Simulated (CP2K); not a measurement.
Runs of CP2K 2026.2 on CuI (Marshite). All rows change the cell; the cell of one of them follows. It takes space group R3m (No. 160, trigonal). The conventional cell has a = 4.287 Å, b = 4.287 Å, c = 10.291 Å, α = 90.00°, β = 90.00°, γ = 120.00°. Around I (site symmetry 3m) lie 4 Cu at 2.57 to 2.62 Å. Cu (site symmetry 3m) has 4 I at 2.57 to 2.62 Å as nearest neighbours. 

```csv
cell,gap on the mesh (eV),pressure (GPa),largest force (eV/Å)
strain_c = -0.02,1.02,2.1,0.12
strain_c = 0.06,(a),-0.9,0.11
strain_c = 0,0.99,1.1,-
strain_c = 0.02,0.92,0.3,0.07
strain_c = 0.04,0.85,(c),0.10
strain_c = -0.04,1.06,(b),(d)
```

Alike in all rows: task band structure; level PBE; potentials or basis POTENTIAL_UZH I GTH-PBE-q7, Cu GTH-PBE-q11; TZVP-MOLOPT-PBE-GTH basis; no spin polarisation; k mesh 8 × 8 × 8; smearing fermi-dirac 0.05 eV.

Task: Fill in the values left out.

Result: (a) 0.80; (b) 3.3; (c) -0.4; (d) 0.30.

Caveats: spin-orbit coupling is left out, which moves the levels of the heavy elements; the basis of atomic orbitals isn't converged, which shifts pressures, moduli and gaps.

A k mesh can miss the band edges, and the runs leave out spin-orbit coupling on I.

Run times: 6 timed runs behind this (PBE band structure; inputs of 2 atoms) took 48 to 56 s of wall time each (median 52 s), on one thread of Arm Neoverse V2. Launch command: `OMP_NUM_THREADS=1 cp2k.psmp -i cui_bands.inp -o cui_bands.out`. The hosts were shared with other jobs.
